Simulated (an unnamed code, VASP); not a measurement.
# H4NF: VASP beside the unnamed code

```
CELL_PARAMETERS angstrom
4.43600 0.00000 0.00000
-2.21800 3.84169 0.00000
0.00000 0.00000 7.15800
ATOMIC_POSITIONS crystal
H 0.33333 0.66667 0.22730
H 0.66667 0.33333 0.72730
H 0.46231 0.53769 0.42309
H 0.92462 0.46231 0.92309
H 0.46231 0.92462 0.42309
H 0.53769 0.46231 0.92309
H 0.07538 0.53769 0.42309
H 0.53769 0.07538 0.92309
N 0.33333 0.66667 0.37432
N 0.66667 0.33333 0.87432
F 0.33333 0.66667 0.99761
F 0.66667 0.33333 0.49761
```

Alike in both runs: functional PBE; k mesh 5 × 5 × 3; occupations fermi-dirac, width 0.02 eV; no spin polarisation.

The unnamed code relaxed the structure, and its values are those at the end. VASP's run is a single point on that final structure, the one shown.

```csv
,VASP,unnamed code
version,VASP 6.6.1,unnamed code
potentials or method,"VASP PAW PBE potentials, release 64 (H, N, F)","plane-wave PAW, scalar-relativistic"
plane-wave cutoff (eV),520,420
valence electrons in the cell,32,32
```

The unnamed code gave:

* gap on the k mesh at the Fermi level (eV): 6.01
* pressure (GPa): 0.6
* rms of the force components (eV/Å): 0.006

Question: Estimate VASP's values.

Answer: gap on the k mesh at the Fermi level (eV): 6.01; pressure (GPa): 0.3; rms of the force components (eV/Å): 0.007.

The unnamed code warned: «stress_scf_threshold_loose».

Caveats: an odd mesh through Γ misses points on the zone boundary, where band edges often lie. Expect the measured gap to be larger: semilocal functionals such as PBE lack the derivative discontinuity.

How long it took:

|  | VASP | unnamed code |
| --- | --- | --- |
| wall time | not given | 8.2 s |
| run on | 1 core | 1 thread |
| processor | Intel Xeon Platinum 8259CL (Skylake/Cascade Lake) | Intel Xeon Platinum 8488C (Sapphire Rapids) |
| launch command | `mpirun -np 1 vasp_std > vasp.out` | `dft run input.yaml --threads 1 --pin off --max-ram 2560MiB --backend cpu --events-out ev --progress --plain --runs-dir out` |

Each run was timed once on a host shared with other jobs, which can slow it. The unnamed code's time covers its whole relaxation, of 4 steps. The unnamed code was a development build. These times show the scale of the cost.
